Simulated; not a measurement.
SrTl: what symmetry allows forces and stress to be

```
CELL_PARAMETERS angstrom
4.04123 -0.08064 -0.08064
-0.08064 4.04123 -0.08064
-0.08064 -0.08064 4.04123
ATOMIC_POSITIONS crystal
Sr 0.00430 0.00430 0.00430
Tl 0.49570 0.49570 0.49570
```

Theory: DFT PBE, scalar-relativistic, plane waves, PAW.

Plane waves to 420 eV, a k mesh through Γ of 9×9×9 on the computed 2-atom cell and Gaussian smearing (0.10 eV); no spin polarisation.

This distorted cell has space group R3m, with 6 operations.

Q: Without a calculation: in which directions can each atom feel a force?

A: A force must be left unchanged by every operation that keeps its atom in place, so it lies in the space that those operations leave fixed. Atoms that the group maps onto each other feel forces of one size.
```tsv
atom	site symmetry	operations at the site	equivalent to atom	allowed force (Cartesian)
Sr1	3m	6	1	along (0.58, 0.58, 0.58)
Tl2	3m	6	2	along (0.58, 0.58, 0.58)
```

That leaves 2 independent force components of 6, tied by 1 condition that the forces sum to zero, so 1 remains. A relaxation in this cell that keeps the symmetry moves the atoms in these directions alone.

Q: And the stress tensor?

A: It must be invariant under the point group, which leaves 2 independent components: xx = yy, xx = zz, yy = zz, yz = xz, yz = xy, xz = xy.

Q: Do the computed values obey this?

A: Yes. Forces (eV/Å):
```
Sr1 -0.096 -0.096 -0.096
Tl2  0.096  0.096  0.096
```

Stress (GPa, compression positive, xx yy zz yz xz xy): 1.83 1.83 1.83 1.22 1.22 1.22. The program imposes the same operations on density, forces and stress, so this confirms the analysis and is no independent test of the calculation.

Spin–orbit coupling is left out, which can shift energies with elements as heavy as these.

Time and hardware: the PBE single point behind this (2 atoms in its input) took 3.7 s of wall time on one thread (processor not recorded). The program was a development build.
